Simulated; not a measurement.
## Computed properties of NaScO2

```
Na Sc O
1.0
     1.58300    0.91395    5.42333
    -1.58300    0.91395    5.42333
     0.00000   -1.82789    5.42333
Na Sc O
1 1 2
Cartesian
  0.0000 0.0000 8.1350
  0.0000 0.0000 0.0000
  0.0000 0.0000 4.2627
  0.0000 0.0000 12.0073
```

Atom numbers follow the list: Na1, Sc2, O3, O4.

The cell is COD entry 1537430, as deposited and not checked against the literature; nothing was relaxed.

All numbers are computed: DFT, PBE, all-electron LAPW, scalar-relativistic; DFT, PBE, PAW with the program's default frozen-core files, scalar-relativistic.

For LAPW: a Γ-centred 9×9×9 k mesh, Fermi–Dirac smearing of 0.01 eV, basis error target 1 meV/atom, no spin polarisation. PAW takes a cutoff of 420 eV at this cell. The runs share mesh, smearing and spin set-up. Values come from LAPW unless marked.

```
Band gap                                                                                                               : 3.77 eV, indirect from Γ to F (0.5, 0, 0.5)
Löwdin charges (with 0.12 e of the cell spilling out of the atomic basis, so their sizes and signs hang on that basis) : Na1 0.74, Sc2 1.14, O3 -0.88 e
Stress xx, yy, zz (compression positive)                                                                               : -0.11, -0.11, -1.72 GPa
Pressure at this cell                                                                                                  : -6.5 kbar
Bader charges (from the PAW run)                                                                                       : Na1 +0.85, Sc2 +1.97, O3 -1.41 e
Volume per atom                                                                                                        : 79.4 bohr³
```

(1) Predict this quantity. Smallest direct gap on the path.

(2) Give the computed value. Largest force.

Answers

(1) 4.43 eV.

(2) 0.828 eV/Å on O3.

Timing: of two timed runs behind this (inputs of 4 atoms), the shorter took 51 s of wall time and the longer 70 s, on one thread of Intel Xeon Platinum 8488C (Sapphire Rapids). Launch command: `dft run input.yaml --threads 1 --pin off --max-ram 3072MiB --backend cpu --events-out ev --progress --plain --runs-dir out`. The hosts were shared, so the times are rough. The program was a development build.
